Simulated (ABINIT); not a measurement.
Crystal: AgI.

```xyz
2
Lattice="0.0000 3.0845 3.0845 3.0845 0.0000 3.0845 3.0845 3.0845 0.0000" Properties=species:S:1:pos:R:3 pbc="T T T"
I     3.0845    3.0845    3.0845
Ag    0.0000    0.0000    0.0000
```

Measurements of this composition are mostly on another form, of space group No. 229.

Base run:

| Property | Result |
| --- | --- |
| Program | ABINIT 10.8.3 (patched build) |
| Functional | PBEsol |
| Potentials or basis | PseudoDojo NC SR PBEsol v0.4.1 standard |
| Cutoff | 1116 eV |
| k mesh | 8 × 8 × 8 |
| Occupations | fermi-dirac, width 0.05 eV |
| Spin | no spin polarisation |

Its results: band gap on the k mesh 0.63 eV, indirect (least direct gap 2.12 eV); pressure -3.2 GPa.

Q: The run is repeated on the same cell with these changes: functional from PBEsol to LDA; potentials or basis from PseudoDojo NC SR PBEsol v0.4.1 standard to JTH PAW LDA v2.0; cutoff from 1116 eV to 463 eV; valence electrons from 26 to 18. What comes out?

A: Band gap on the k mesh 0.50 eV, indirect (least direct gap 1.99 eV); pressure -5.1 GPa.

Caveats: spin-orbit coupling is left out, which moves the levels of the heavy elements.

Wall times with 2 atoms in the input: LDA band structure, 14 s; PBEsol single point, 31 s. They ran on 4 MPI ranks of Intel Xeon Platinum 8259CL (Skylake/Cascade Lake). Launch command: `mpirun --bind-to none -np 4 abinit run.abi > log 2>&1`. This isn't a like-for-like benchmark. The hosts were shared with other jobs.
